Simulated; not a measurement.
Na3SbO3 — quadrupolar parameters

The cell is a Materials Project structure (computed, not necessarily an observed phase).

```cif
data_Na3SbO3
_symmetry_space_group_name_H-M 'I-43m'
_symmetry_Int_Tables_number 217
_cell_length_a 9.4418
_cell_length_b 9.4418
_cell_length_c 9.4418
_cell_angle_alpha 90.000
_cell_angle_beta 90.000
_cell_angle_gamma 90.000
loop_
_atom_site_label
_atom_site_type_symbol
_atom_site_symmetry_multiplicity
_atom_site_Wyckoff_symbol
_atom_site_fract_x
_atom_site_fract_y
_atom_site_fract_z
Na Na 24 g 0.8784 0.6012 0.1216
Sb Sb 8 c 0.3551 0.3551 0.3551
O O 24 g 0.6482 0.1301 0.1301
```

One atom of each set is listed; the run and its k-mesh use a cell of 28 atoms with edges of 8.18, 8.18, 8.18 Å.

Method: Kohn–Sham DFT, PBE, plane waves and PAW, scalar-relativistic, 420 eV cutoff, Γ-centred 3×3×3 k-points, Fermi–Dirac smearing 0.02 eV.

Conventions: |V_zz| ≥ |V_yy| ≥ |V_xx|, η = (V_xx − V_yy)/V_zz, C_Q = eQV_zz/h.

23Na: I = 3/2, Q = 104.0 mb; Sb-121: I = 5/2, Q = -543.0 mb; 17O: I = 5/2, Q = -25.58 mb. Q values from Pyykkö, Mol. Phys. 116, 1328 (2018).

Problem. Give the quadrupolar parameters of the distinct sites.

Solution. 

```
site  atoms                          first shell  V_zz (10²¹ V/m²)     η  C_Q (MHz)
  Na     12                   5 O at 2.36–2.42 Å              1.33  0.42       3.35
  Sb      4                        3 O at 1.96 Å             -26.6  0.00        349
   O     12  1 Sb at 1.96 Å, 5 Na at 2.36–2.42 Å              7.30  0.05      -4.52
```

An axis of threefold or higher order runs through Sb, so V_zz lies along it and η is zero. At O V_zz points along its shortest bond, to Sb (within 2°).

The largest force is 0.6 eV/Å, so the atoms aren't at the calculated equilibrium and relaxing them would move these values. Without spin–orbit coupling (the program notes it for Sb) the gradients can shift by some per cent, and by up to a factor of two, as the program warns. With these PAW files V_zz is typically within 2 to 3 % of all-electron values, but misses above 10 % occur on Sb.

The run took 18 s of wall time (18 s of CPU time) and 0.82 GiB at its peak, on 1 thread of Intel Xeon 6975P-C (Granite Rapids) (x86_64; 48 cores open to the job, memory cap 2.5 GiB, no GPU), a shared host with a load of 0.3 a core.
